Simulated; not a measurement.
A plane-wave DFT run (scalar-relativistic PAW potentials unless the input names others): input and command.

```yaml
crystal:
  lattice:
    - [2.9015180686, 0.0, 0.0]
    - [-1.4507590343, 2.5127883569, 0.0]
    - [0.0, 0.0, 7.7396010868]
  atoms:
    - { symbol: W, position: [0.3333333333, 0.6666666667, 0.75] }
    - { symbol: W, position: [0.6666666667, 0.3333333333, 0.25] }
    - { symbol: "N", position: [0.0384403972, 0.0281403238, 0.9098686533] }
    - { symbol: "N", position: [0.0, 0.0, 0.0901313467] }
    - { symbol: "N", position: [0.0, 0.0, 0.4098686533] }
    - { symbol: "N", position: [0.0, 0.0, 0.5901313467] }
basis:
  ecutwfc: 420
kpoints:
  mp_grid: { grid: [12, 12, 4] }
hamiltonian:
  xc: pbesol
scf:
  occupations: { method: gaussian, width: 0.05 }
  convergence: { dr2_threshold: 1.0e-20 }
  max_iter: 80
output:
  forces: true
  eigenvalues: true
  stress: true
```

```bash
dft run input.yaml --threads 1 --pin off --max-ram 2560MiB --backend cpu --events-out ev --progress --plain --runs-dir out
```

Abridged log:
```
Pseudopotentials: kind: paw
Pseudopotential: W, paw, valence charge 14, recommended cutoff 420 eV (normal)
Pseudopotential: N, paw, valence charge 5, recommended cutoff 420 eV (normal)
Functional definition: PBEsol
Crystal: 6 atoms, lattice volume = 56.429 Å³
Basis set: ecut = 420 eV, 1105 PW (Γ), exchange–correlation on 40×40×108 points (8 copies of the dense FFT grid, shifted against one another)
Bands: 30, of which v1, the nominal top of the filled ones, is band 24 counted from 1 (23 counted from 0)
Symmetry: 1 space group operations
Space group: P1 (ITA 1), of the structure as read, at distance tolerance 3.8e-5 Å
k-points: 292 of 576 (time reversal used)
Initial density: superposition of atomic densities (neutral atoms: chi_scale 0, normalization atom), corrected by the library's trained network
Initial wavefunctions: pseudopotential atomic-orbital guess
Functional: x = pbesol(κ = 0.804, μ = 0.12345679), c = pbesol(β = 0.046)
SCF iter   1: F=—  HF=-22029.864730 eV  |F-HF|=—  |Δ(HF+E_count)|=         —  Δρ=2.37e-2  dr2=3.08e-1  ethr=1.77e-3  ⟨swp⟩=6.0  Hψ=38808  notcnv=0
SCF iter   2: F=—  HF=-22029.816230 eV  |F-HF|=—  |Δ(HF+E_count)|=   4.85e-2  Δρ=9.63e-3  dr2=5.41e-2  ethr=6.42e-4  ⟨swp⟩=1.9  Hψ=12141  notcnv=0  defer=450
SCF iter   3: F=—  HF=-22029.806658 eV  |F-HF|=—  |Δ(HF+E_count)|=   9.57e-3  Δρ=1.62e-3  dr2=1.28e-3  ethr=1.13e-4  ⟨swp⟩=2.0  Hψ=12500  notcnv=0  defer=451
SCF iter   4: F=—  HF=-22029.806431 eV  |F-HF|=—  |Δ(HF+E_count)|=   2.27e-4  Δρ=2.15e-4  dr2=2.22e-5  ethr=2.66e-6  ⟨swp⟩=2.0  Hψ=12163  notcnv=0  defer=159
automatic band count: iteration 4 solves 29 bands in place of 30: the levels show a gap, and the empty bands left out lie too high to hold charge; the band table lists the bands solved (type scf.n_extra_bands for more)
SCF iter   5: F=—  HF=-22029.806431 eV  |F-HF|=—  |Δ(HF+E_count)|=   9.91e-8  Δρ=6.11e-5  dr2=2.03e-6  ethr=4.63e-8  ⟨swp⟩=2.3  Hψ=14138  notcnv=0  defer=159
SCF iter   6: F=—  HF=-22029.806438 eV  |F-HF|=—  |Δ(HF+E_count)|=   7.30e-6  Δρ=1.08e-5  dr2=3.90e-8  ethr=4.23e-9  ⟨swp⟩=2.0  Hψ=11851  notcnv=0  defer=159
SCF iter   7: F=—  HF=-22029.806438 eV  |F-HF|=—  |Δ(HF+E_count)|=   2.36e-8  Δρ=2.76e-6  dr2=3.23e-9  ethr=8.12e-11  ⟨swp⟩=2.0  Hψ=13130  notcnv=0  defer=159
SCF iter   8: F=—  HF=-22029.806438 eV  |F-HF|=—  |Δ(HF+E_count)|=  1.38e-10  Δρ=6.79e-7  dr2=1.64e-10  ethr=6.73e-12  ⟨swp⟩=2.0  Hψ=12998  notcnv=0  defer=159
   ...
SCF iter  10: F=—  HF=-22029.806438 eV  |F-HF|=—  |Δ(HF+E_count)|=  3.64e-12  Δρ=1.91e-8  dr2=1.18e-13  ethr=1.02e-14 (applied; sched 1.00e-12)  ⟨swp⟩=2.0  Hψ=14135  notcnv=0  defer=159
SCF iter  11: F=—  HF=-22029.806438 eV  |F-HF|=—  |Δ(HF+E_count)|=    0.00e0  Δρ=4.48e-9  dr2=9.44e-15  ethr=2.46e-16 (applied; sched 1.00e-12)  ⟨swp⟩=2.0  Hψ=13420  notcnv=0  defer=159
SCF iter  12: F=—  HF=-22029.806438 eV  |F-HF|=—  |Δ(HF+E_count)|=    0.00e0  Δρ=1.35e-9  dr2=9.06e-16  ethr=1.97e-17 (applied; sched 1.00e-12)  ⟨swp⟩=2.0  Hψ=12974  notcnv=0  defer=159
SCF iter  13: F=—  HF=-22029.806438 eV  |F-HF|=—  |Δ(HF+E_count)|=    0.00e0  Δρ=2.30e-10  dr2=2.65e-17  ethr=1.89e-18 (applied; sched 1.00e-12)  ⟨swp⟩=2.0  Hψ=12940  notcnv=0  defer=159
SCF iter  14: F=—  HF=-22029.806438 eV  |F-HF|=—  |Δ(HF+E_count)|=  7.28e-12  Δρ=7.68e-11  dr2=2.58e-18  ethr=9.19e-19 (applied; sched 1.00e-12)  ⟨swp⟩=1.0  Hψ=8309  notcnv=0  defer=159
SCF iter  15: F=—  HF=-22029.806438 eV  |F-HF|=—  |Δ(HF+E_count)|=  7.28e-12  Δρ=1.95e-11  dr2=1.72e-19  ethr=9.19e-19 (applied; sched 1.00e-12)  ⟨swp⟩=1.0  Hψ=8309  notcnv=0  defer=159
SCF iter  16: F=—  HF=-22029.806438 eV  |F-HF|=—  |Δ(HF+E_count)|=  7.28e-12  Δρ=1.06e-11  dr2=5.20e-20  ethr=9.19e-19 (applied; sched 1.00e-12)  ⟨swp⟩=1.0  Hψ=8309  notcnv=0  defer=159
SCF iter  17: F=-22029.806438 eV  HF=-22029.806438 eV  |F-HF|=0.00e0  |Δ(HF+E_count)|=  3.64e-12  Δρ=1.63e-12  dr2=1.37e-21  ethr=1.00e-12  ⟨swp⟩=3.8  Hψ=20214  notcnv=0
SCF 1 converged in 17 iterations: F = -22029.806438 eV  dr2 = 1.37e-21
SCF converged after 17 iterations
Free energy (F): -22029.806438 eV
Harris-Foulkes:  -22029.806438 eV  (|F-HF|=0.00e0)
Internal energy: -22029.806438 eV  (E = F + TS)
E sigma→0 (E₀):  -22029.806438 eV
Fermi energy:    18.489859 eV
--- Forces (eV/Å), atoms counted from 1 ---
  atom   1  W      0.85667997     0.95734593    -0.14391448
  atom   2  W      0.00871756     0.00398465    -0.01144720
  atom   3  N     -1.07701315    -1.21464476     0.22955679
  atom   4  N      0.24630407     0.26771329    -0.05700496
  atom   5  N      0.00672132     0.00660854     0.00829113
  atom   6  N     -0.04140978    -0.02100765    -0.02548128
--- Stress (GPa, compression-positive) ---
       -0.112739      -0.449840      -1.539089
       -0.449840       0.672938      -2.001963
       -1.539089      -2.001963       0.439623
  P = ⅓ Tr σ = 0.3333 GPa (3.333 kbar)
```

One setting here is needlessly strict: a threshold far tighter than needed (scf.convergence.dr2_threshold: not typed → 1e-20). It leaves the result as it was and can only cost iterations: the run converged in 17 SCF iterations (reference: 6) with an energy at zero smearing within 0.01 meV/atom of the reference's, pressure 0.33 GPa, largest force 1.640 eV/Å, gap on the mesh 1.20 eV. A reference run from the same start on usual settings converged with pressure 0.33 GPa, largest force 1.640 eV/Å, gap on the mesh 1.20 eV.

It took 48 s on 1 thread of Intel(R) Xeon(R) Platinum 8375C CPU @ 2.90GHz (Ice Lake) (shared host), peak memory 0.65 GiB.